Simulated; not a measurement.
The system is HgS.

```
Hg S
1.0
     0.00000    2.92585    2.92585
     2.92585    0.00000    2.92585
     2.92585    2.92585    0.00000
Hg S
1 1
Cartesian
  0.0000 0.0000 0.0000
  4.3888 4.3888 4.3888
```

Measurements of this composition are mostly on another form, of space group No. 152.

Base run:

| Property | Result |
| --- | --- |
| Program | unnamed code |
| Functional | PBE |
| Potentials or basis | all-electron LAPW, scalar-relativistic |
| Cutoff | 249 eV (chosen from the basis error) |
| Basis error allowed | 0.001 eV/atom |
| k mesh | 8 × 8 × 8 |
| Occupations | gaussian, width 0.019 eV |
| Spin | no spin polarisation |

Its results: band gap on the k mesh none (metal or under the smearing width); pressure 4.3 GPa.

Q: The run is repeated on the same cell with these changes: functional from PBE to LDA; occupations from gaussian, width 0.019 eV to gaussian, width 0.02 eV. What comes out?

A: Band gap on the k mesh none (metal or under the smearing width); pressure -1.3 GPa.

Wall times with 2 atoms in the input: LDA single point, 17 s; PBE single point, 17 s. They ran on one thread of Arm Neoverse V1. This isn't a like-for-like benchmark. The hosts were shared with other jobs. The program was a development build.
